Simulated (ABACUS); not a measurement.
LiBi: equation of state with PBE

LiBi:

```
Bi Li
1.0
     3.32059    0.00000    0.00000
     0.00000    3.32059    0.00000
     0.00000    0.00000    4.31979
Bi Li
1 1
Direct
  0.00000 0.00000 0.00000
  0.50000 0.50000 0.50000
```

The cell comes from a database or a generator and needn't be the stable form of this composition.

| Item | Value |
| --- | --- |
| Program | ABACUS 3.10.1 |
| Task | equation of state |
| Functional | PBE |
| Potentials or basis | PseudoDojo NC SR 0.4.1 PBE standard |
| Cutoff | 1007 eV |
| Density cutoff | 4027 eV |
| Basis | plane waves |
| k mesh | 8 × 8 × 6 |
| Occupations | fermi-dirac, width 0.05 eV |
| Spin | no spin polarisation |

* Equilibrium volume: 24.17 Å³/atom
* Bulk modulus at fixed shape and positions: 38 GPa
* Pressure derivative of the bulk modulus: 4.3

Energy against volume, from the lowest point:
```
volume (Å³/atom)  energy (meV/atom)
          22.387              17.77
          22.863               9.18
          23.339               3.55
          23.816               0.58
          24.292               0.00
          24.768               1.58
          25.245               5.10
```

All runs of the series together: 54 s on 4 threads of Intel(R) Xeon(R) Platinum 8488C (Sapphire Rapids) (shared host).

Caveat: the cell was scaled at fixed shape and fractional positions, which overstates the stiffness of a crystal with free parameters, most of all of layers and chains.
